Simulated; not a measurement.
# YAs: response to strain

Aim: deform YAs (x and y strained by -3 %, z held) and compute stress, forces and field gradients with LAPW, PAW and all-electron datasets made for the crystal.

Computed with an electronic-structure code (DFT PBE, scalar-relativistic, unless a step's input says otherwise).

## Step 1: The starting structure

The structure is cubic, space group Fm-3m (No. 225). The conventional cell has a = 5.786 Å, b = 5.786 Å, c = 5.786 Å, α = 90.00°, β = 90.00°, γ = 90.00°. Y (site symmetry m-3m) has 6 As at 2.89 Å in its first shell of neighbours. As (site symmetry m-3m) is surrounded by 6 Y at 2.89 Å.

Coordinates:

```cif
data_structure
_symmetry_space_group_name_H-M 'Fm-3m'
_symmetry_Int_Tables_number 225
_cell_length_a 5.7860
_cell_length_b 5.7860
_cell_length_c 5.7860
_cell_angle_alpha 90.000
_cell_angle_beta 90.000
_cell_angle_gamma 90.000
_cell_volume 193.70
loop_
_atom_site_label
_atom_site_type_symbol
_atom_site_symmetry_multiplicity
_atom_site_Wyckoff_symbol
_atom_site_fract_x
_atom_site_fract_y
_atom_site_fract_z
_atom_site_occupancy
Y1 Y 4 a 0.00000 0.00000 0.00000 1
As1 As 4 b 0.50000 0.00000 0.00000 1
```

The file gives the conventional cell by its symmetry; the runs use the cell typed in the input.

Atoms are numbered in the order of the input: Y1, As2.

## Step 2: The deformed structure

Space group Fm-3m before, I4/mmm after.

## Step 3: All-electron LAPW

Input file input.yaml:

```yaml
crystal:
  lattice:
    - [0.0, 2.80621, 2.893]
    - [2.80621, 0.0, 2.893]
    - [2.80621, 2.80621, 0.0]
  atoms:
    - { symbol: "Y", position: [0.0, 0.0, 0.0] }
    - { symbol: As, position: [0.5, 0.5, 0.5] }
kpoints:
  mp_grid: { grid: [12, 12, 12] }
scf:
  occupations: { method: fermi_dirac, width: 0.05 }
hamiltonian:
  xc: pbe
  pseudopotentials: { kind: all_electron, lapw: { basis_error: 0.00025 } }
output:
  forces: true
  stress: true
  eigenvalues: true
```

On the command line:

```sh
> dft run input.yaml --threads 1 --pin off --max-ram 2048MiB --backend cpu --events-out ev --progress --plain --runs-dir out
```

Output, shortened:

```text
LAPW: plane waves up to 8.071 Å⁻¹, error target 2.5e-4 eV per atom; small_component_spin mean_spin; As in spheres of 1.413 Å, 23 of its electrons in bands, Dirac shells []; Y in spheres of 1.394 Å, 29 of its electrons in bands, Dirac shells []
[...]
Pseudopotentials: kind: all_electron
Pseudopotential: Y, LAPW, valence charge 29, Koelling and Harmon's equation, gaussian nucleus
Pseudopotential: As, LAPW, valence charge 23, Koelling and Harmon's equation, gaussian nucleus
Functional definition: PBE
[...]
Crystal: 2 atoms, lattice volume = 45.564 Å³
Basis set: ecut = 248.21429214600647 eV, 403 PW (Γ), exchange–correlation at level 2
Bands: 32, of which v1, the nominal top of the filled ones, is band 26 counted from 1 (25 counted from 0)
Symmetry: 16 space group operations
Space group: I4/mmm (ITA 139), of the structure as read, at distance tolerance 3.6e-5 Å
k-points: 163 of 1728
[...]
SCF iter   1: F=—  HF=-153646.508922 eV  |F-HF|=—  |Δ(HF+E_count)|=         —  Δρ=3.10e-2  dr2=8.54e-1  ethr=1.64e-3  ⟨swp⟩=2.0  Hψ=32027  notcnv=0
[...]
the basis was enlarged: its passes take 379.3 KiB over the memory plan, 1 of 1 planned eigensolver slots
[...]
SCF iter   9: F=-153646.284651 eV  HF=-153646.284651 eV  |F-HF|=8.67e-9  |Δ(HF+E_count)|=   2.79e-7  Δρ=8.92e-6  dr2=4.94e-8  ethr=6.63e-10  ⟨swp⟩=3.0  Hψ=16127  notcnv=0
[...]
SCF converged after 9 iterations
Free energy (F): -153646.284651 eV
[...]
E sigma→0 (E₀):  -153646.283656 eV
Entropy (-TS):   -0.001990 eV (-0.995 meV/atom)
Fermi energy:    12.915847 eV
[...]
--- Forces (eV/Å), atoms counted from 1 ---
  atom   1  Y      0.00000000     0.00000000     0.00000000
  atom   2  As     0.00000000     0.00000000    -0.00000000
[...]
--- Stress (GPa, compression-positive) ---
        9.593670       0.000000       0.000000
        0.000000       9.593670       0.000000
        0.000000       0.000000       3.218310
  P = ⅓ Tr σ = 7.4685 GPa (74.685 kbar)
--- Band table (eV; the first three rows and the last of 163) ---
[...]
```

Wall time 61 s (1 thread of Arm Neoverse V1, shared host); peak memory 0.74 GiB.

Read from it: pressure 7.47 GPa; no gap.

## Step 4: PAW with frozen cores

input.yaml: that of step 3 with these lines changed.

```diff
@@ -14,3 +14,3 @@
   xc: pbe
-  pseudopotentials: { kind: all_electron, lapw: { basis_error: 0.00025 } }
+  pseudopotentials: { kind: paw }
 output:
@@ -19 +19,2 @@
   eigenvalues: true
+  efg: { contact_densities: true }
```

On the command line:

```sh
> dft run input.yaml --threads 1 --pin off --max-ram 2048MiB --backend cpu --events-out ev --progress --plain --runs-dir out
```

Output, shortened:

```text
Y: output.efg is read without spin–orbit coupling, which moves field gradients at and beside such atoms by some per cent and up to a factor of two; PAW files take it under magnetization.noncollinear and magnetization.spin_orbit
[...]
Pseudopotentials: kind: paw
Pseudopotential: Y, paw, valence charge 11, recommended cutoff 420 eV (normal)
Pseudopotential: As, paw, valence charge 15, recommended cutoff 420 eV (normal)
Functional definition: PBE
[...]
Crystal: 2 atoms, lattice volume = 45.564 Å³
Basis set: ecut = 420 eV, 909 PW (Γ), exchange–correlation on 54×54×54 points (8 copies of the dense FFT grid, shifted against one another)
Bands: 17, of which v1, the nominal top of the filled ones, is band 13 counted from 1 (12 counted from 0)
Symmetry: 16 space group operations
Space group: I4/mmm (ITA 139), of the structure as read, at distance tolerance 3.6e-5 Å
k-points: 163 of 1728
[...]
  atom   1  Y     -0.00000000     0.00000000     0.00000000
  atom   2  As     0.00000000     0.00000000     0.00000000
[...]
--- Stress (GPa, compression-positive) ---
        9.596127       0.000000       0.000000
        0.000000       9.596127       0.000000
        0.000000       0.000000       3.219643
  P = ⅓ Tr σ = 7.4706 GPa (74.706 kbar)
--- PAW observables at the nuclei: V_zz in 10²¹ V/m², potentials from the cell's mean, atoms counted from 1 ---
  atom   1  Y  V_zz =    +3.087044   η = 0.0000   by run symmetry: allowed
            electrostatic potential = -5717.097267 V   contact ρ = 443889.460532 e/Å³
  atom   2  As V_zz =    +2.554176   η = 0.0000   by run symmetry: allowed
            electrostatic potential = -4518.886912 V   contact ρ = 235489.159908 e/Å³
--- Band table (eV; the first three rows and the last of 163) ---
  k-point 0: bands = ["-30.5488", "-22.8835", "-22.8798", "-22.8659", "-22.8659", "-22.8612", "-10.5187", "-10.5131", "-10.5131", "0.3382", "12.0589", "12.1691", "12.1691", "12.7870", "13.0402", "13.0402", "13.6697"]
[...]
```

Wall time 9.4 s (1 thread of Arm Neoverse V1, shared host); peak memory 0.44 GiB.

Read from it: pressure 7.47 GPa; no gap; Vzz Y1 3.09 (η = 0.00), As2 2.55 (η = 0.00) (10²¹ V/m²).

## Step 5: Datasets made for this crystal

input.yaml: that of step 4 with these lines changed.

```diff
@@ -14,3 +14,3 @@
   xc: pbe
-  pseudopotentials: { kind: paw }
+  pseudopotentials: { kind: all_electron, datasets: crystal }
 output:
```

On the command line:

```sh
> dft run input.yaml --threads 1 --pin off --max-ram 2048MiB --backend cpu --events-out ev --progress --plain --runs-dir out
```

Output, shortened:

```text
[...]
Y: output.efg is read without spin–orbit coupling, which moves field gradients at and beside such atoms by some per cent and up to a factor of two; PAW files take it under magnetization.noncollinear and magnetization.spin_orbit
[...]
Pseudopotentials: kind: all_electron
Pseudopotential: Y, paw, valence charge 11, recommended cutoff 300 eV (normal), Koelling and Harmon's equation, gaussian nucleus
Pseudopotential: As, paw, valence charge 15, recommended cutoff 300 eV (normal), Koelling and Harmon's equation, gaussian nucleus
Functional definition: PBE
[...]
Crystal: 2 atoms, lattice volume = 45.564 Å³
Basis set: ecut = 300 eV, 533 PW (Γ), exchange–correlation on 48×48×48 points (8 copies of the dense FFT grid, shifted against one another)
Bands: 17, of which v1, the nominal top of the filled ones, is band 13 counted from 1 (12 counted from 0)
Symmetry: 16 space group operations
[...]
--- Forces (eV/Å), atoms counted from 1 ---
  atom   1  Y     -0.00000000     0.00000000     0.00000000
  atom   2  As     0.00000000     0.00000000    -0.00000000
[...]
--- Stress (GPa, compression-positive) ---
        9.594099       0.000000       0.000000
        0.000000       9.594099      -0.000000
        0.000000       0.000000       3.218761
  P = ⅓ Tr σ = 7.4690 GPa (74.690 kbar)
--- PAW observables at the nuclei: V_zz in 10²¹ V/m², potentials from the cell's mean, atoms counted from 1 ---
  atom   1  Y  V_zz =    +3.026840   η = 0.0000   by run symmetry: allowed
            electrostatic potential = -5717.040343 V   contact ρ = 443958.402808 e/Å³
  atom   2  As V_zz =    +2.554142   η = 0.0000   by run symmetry: allowed
            electrostatic potential = -4518.808157 V   contact ρ = 235560.501791 e/Å³
--- Band table (eV; the first three rows and the last of 163) ---
  k-point 0: bands = ["-29.1908", "-21.5353", "-21.5323", "-21.5179", "-21.5179", "-21.5138", "-9.1605", "-9.1552", "-9.1552", "1.6972", "13.4174", "13.5274", "13.5274", "14.1451", "14.3985"]
[...]
```

Wall time 38 s (1 thread of Arm Neoverse V1, shared host); peak memory 0.64 GiB.

Read from it: pressure 7.47 GPa; no gap; Vzz Y1 3.03 (η = 0.00), As2 2.55 (η = 0.00) (10²¹ V/m²).

## Step 6: Side by side

Stress (GPa, compression positive):

```csv
method,xx,yy,zz,yz,xz,xy
LAPW,9.59,9.59,3.22,0.00,0.00,0.00
PAW,9.60,9.60,3.22,0.00,0.00,0.00
crystal datasets,9.59,9.59,3.22,0.00,0.00,0.00
```

| method | pressure (GPa) | Vzz Y1 (10²¹ V/m²) | Vzz As2 (10²¹ V/m²) | SCF cycles, by the record's count | time |
| --- | --- | --- | --- | --- | --- |
| LAPW | 7.47 | – | – | 9 | 61 s |
| PAW | 7.47 | 3.09 | 2.55 | 6 | 9.4 s |
| crystal datasets | 7.47 | 3.03 | 2.55 | 13 | 38 s |

## Step 7: Results

```
                                 quantity                                           value
                                 pressure  LAPW 7.47, PAW 7.47, crystal datasets 7.47 GPa
largest shear or deviatoric stress (LAPW)                                        4.25 GPa
```

In words: The largest part of the stress beyond the pressure is 4.25 GPa in size, in the zz component; the atoms are carried along and not relaxed. No run of the undeformed cell stands beside it, so pressure and stress hold what the given cell had before the change, as far as its symmetry allows. PAW: stress within 0.01 GPa of LAPW. Crystal datasets: stress within 0.01 GPa of LAPW.
